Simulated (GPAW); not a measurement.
The system is BaC2.

```
Ba C
1.0
     2.61882    1.51197    2.48595
    -2.61882    1.51197    2.48595
     0.00000   -3.02395    2.48595
Ba C
1 2
Direct
  0.00000 0.00000 0.00000
  0.41506 0.41506 0.41506
  0.58494 0.58494 0.58494
```

The cell comes from a database or a generator and needn't be the stable form of this composition.

| Property | Result |
| --- | --- |
| Program | GPAW 26.7.0 |
| Task | single point |
| Functional | PBE |
| Potentials or basis | GPAW PAW data sets (gpaw-data 1.2.1) |
| Cutoff | 800 eV |
| Basis | pw |
| k mesh | 7 × 7 × 7 |
| Occupations | fermi-dirac, width 0.05 eV |
| Spin | no spin polarisation |

On this cell: pressure -0.2 GPa; largest force under 0.003 eV/Å; band gap on the k mesh 1.46 eV, indirect (least direct gap 2.25 eV).

The same run follows on a disturbed copy (atoms moved at random, drawn with an rms of 0.05 Å):

```
Ba C
1.0
     2.61882    1.51197    2.48595
    -2.61882    1.51197    2.48595
     0.00000   -3.02395    2.48595
Ba C
1 2
Direct
  0.00376 0.00975 0.99593
  0.40320 0.41974 0.41327
  0.58948 0.58107 0.58798
```

Question: What changes?

Answer: The energy moves by +14.5 meV/atom; pressure -2.5 GPa; largest force 2.235 eV/Å; band gap on the k mesh 1.36 eV, indirect (least direct gap 1.99 eV).

Forces in eV/Å, atoms in the order of the input:
```
Ba   0.010 -0.060 -0.053
C    0.217  0.028  2.225
C   -0.227  0.032 -2.171
```

Stress tensor (GPa, compression positive):
```
 0.04  0.17  0.03
 0.17  0.11  0.00
 0.03  0.00 -7.54
```

Caveats: spin-orbit coupling is left out, which moves the levels of the heavy elements; an odd mesh through Γ misses points on the zone boundary, where band edges often lie.

Run times: of two timed runs behind this (PBE single point; inputs of 3 atoms), the shorter took 43 s of wall time and the longer 2.9 min, on one thread of Arm Neoverse V1. The hosts were shared, so the times are rough.
